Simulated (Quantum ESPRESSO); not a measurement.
# Rh (P6_3/mmc) in Quantum ESPRESSO: further runs, part 2 of 2

Quantum ESPRESSO 7.5. The steps go on from the part before.

**4. Single point, LDA, 13.73 Å³/atom**

Contents of pw.in:

```
&CONTROL
  calculation = 'scf'
  prefix = 'pwscf'
  outdir = './tmp'
  pseudo_dir = './pseudo'
  tstress = .true.
  disk_io = 'nowf'
/
&SYSTEM
  ibrav = 0
  nat = 2
  ntyp = 1
  ecutwfc = 45
  ecutrho = 360
  nbnd = 22
  occupations = 'smearing'
  smearing = 'fd'
  degauss = 0.00367493
/
&ELECTRONS
  conv_thr = 4d-10
  electron_maxstep = 120
  mixing_beta = 0.5
/
ATOMIC_SPECIES
Rh   102.9055 rh_lda_v1.4.uspp.F.UPF
CELL_PARAMETERS angstrom
   2.6940693954    0.0000000000    0.0000000000
  -1.3470346977    2.3331325361    0.0000000000
   0.0000000000    0.0000000000    4.3686372171
ATOMIC_POSITIONS crystal
Rh     0.3333333333    0.6666666667    0.2500000000
Rh     0.6666666667    0.3333333333    0.7500000000
K_POINTS automatic
11 11 6 0 0 0
```

The run is started by

```console
OMP_NUM_THREADS=1 mpirun -n 2 pw.x -nk 2 -in pw.in > pw.out
```

The run converged. Its results:

```
Free energy            : -4662.4311 eV
Pressure               : -8.8 GPa
Band gap on the k mesh : none (metal or under the smearing width)
```

**5. Single point, LDA, 14.02 Å³/atom**

Changes to pw.in since step 4:

```diff
@@ -27,5 +27,5 @@
 CELL_PARAMETERS angstrom
-   2.6940693954    0.0000000000    0.0000000000
-  -1.3470346977    2.3331325361    0.0000000000
-   0.0000000000    0.0000000000    4.3686372171
+   2.7126497715    0.0000000000    0.0000000000
+  -1.3563248858    2.3492236138    0.0000000000
+   0.0000000000    0.0000000000    4.3987667018
 ATOMIC_POSITIONS crystal
```

The run is started by

```console
OMP_NUM_THREADS=1 mpirun -n 2 pw.x -nk 2 -in pw.in > pw.out
```

It converged, with:

- Free energy: -4662.3902 eV
- Pressure: -14.1 GPa
- Band gap on the k mesh: none (metal or under the smearing width)

**6. Single point, LDA, 14.30 Å³/atom**

Changes to pw.in since step 5:

```diff
@@ -27,5 +27,5 @@
 CELL_PARAMETERS angstrom
-   2.7126497715    0.0000000000    0.0000000000
-  -1.3563248858    2.3492236138    0.0000000000
-   0.0000000000    0.0000000000    4.3987667018
+   2.7309790422    0.0000000000    0.0000000000
+  -1.3654895211    2.3650972278    0.0000000000
+   0.0000000000    0.0000000000    4.4284890000
 ATOMIC_POSITIONS crystal
```

Potentials or basis: GBRV 1.5 LDA.

The run is started by

```console
OMP_NUM_THREADS=1 mpirun -n 2 pw.x -nk 2 -in pw.in > pw.out
```

Results (log left out):

```
Free energy            : -4662.3318 eV
Pressure               : -18.7 GPa
Band gap on the k mesh : none (metal or under the smearing width)
```

**7. Single point, LDA, 14.59 Å³/atom**

Changes to pw.in since step 6:

```diff
@@ -27,5 +27,5 @@
 CELL_PARAMETERS angstrom
-   2.7309790422    0.0000000000    0.0000000000
-  -1.3654895211    2.3650972278    0.0000000000
-   0.0000000000    0.0000000000    4.4284890000
+   2.7490655232    0.0000000000    0.0000000000
+  -1.3745327616    2.3807605798    0.0000000000
+   0.0000000000    0.0000000000    4.4578175964
 ATOMIC_POSITIONS crystal
```

The run is started by

```console
OMP_NUM_THREADS=1 mpirun -n 2 pw.x -nk 2 -in pw.in > pw.out
```

Hardware: 2 MPI ranks of Intel Xeon Platinum 8259CL at 2.50GHz (Skylake/Cascade Lake), shared host.

The run converged. Its results:

* Free energy: -4662.2580 eV
* Pressure: -22.7 GPa
* Band gap on the k mesh: none (metal or under the smearing width)

**8. Single point, LDA, 14.87 Å³/atom**

Changes to pw.in since step 7:

```diff
@@ -27,5 +27,5 @@
 CELL_PARAMETERS angstrom
-   2.7490655232    0.0000000000    0.0000000000
-  -1.3745327616    2.3807605798    0.0000000000
-   0.0000000000    0.0000000000    4.4578175964
+   2.7669170982    0.0000000000    0.0000000000
+  -1.3834585491    2.3962204973    0.0000000000
+   0.0000000000    0.0000000000    4.4867652751
 ATOMIC_POSITIONS crystal
```

The run is started by

```console
OMP_NUM_THREADS=1 mpirun -n 2 pw.x -nk 2 -in pw.in > pw.out
```

The run converged. Its results:

```yaml
Free_energy: -4662.1707 eV
Pressure: -26.2 GPa
Band_gap_on_the_k_mesh: none (metal or under the smearing width)
```

**9. Single point, LDA, 15.16 Å³/atom**

Changes to pw.in since step 8:

```diff
@@ -27,5 +27,5 @@
 CELL_PARAMETERS angstrom
-   2.7669170982    0.0000000000    0.0000000000
-  -1.3834585491    2.3962204973    0.0000000000
-   0.0000000000    0.0000000000    4.4867652751
+   2.7845412492    0.0000000000    0.0000000000
+  -1.3922706246    2.4114834597    0.0000000000
+   0.0000000000    0.0000000000    4.5153441684
 ATOMIC_POSITIONS crystal
```

Potentials or basis: GBRV 1.5 LDA.

The run is started by

```console
OMP_NUM_THREADS=1 mpirun -n 2 pw.x -nk 2 -in pw.in > pw.out
```

The run converged. Its results:

- Free energy: -4662.0717 eV
- Pressure: -29.3 GPa
- Band gap on the k mesh: none (metal or under the smearing width)

**10. Equation of state, LDA**

Potentials or basis: GBRV 1.5 LDA.

This step only gathers the single runs of the series.

Results:

```yaml
Equilibrium_volume: "13.32 Å³/atom (rough: see the caveat)"
Bulk_modulus_at_fixed_shape_and_positions: 316 GPa (rough)
```

Energy against volume, from the lowest point:
```csv
volume (Å³/atom),energy (meV/atom)
13.444,0.00
13.730,10.40
14.016,30.82
14.302,60.04
14.588,96.95
14.874,140.60
15.160,190.08
```

Caveat: the minimum lies near or beyond the end of the volumes run; the cell was scaled at fixed shape and fractional positions, which overstates the stiffness of a crystal with free parameters, most of all of layers and chains.
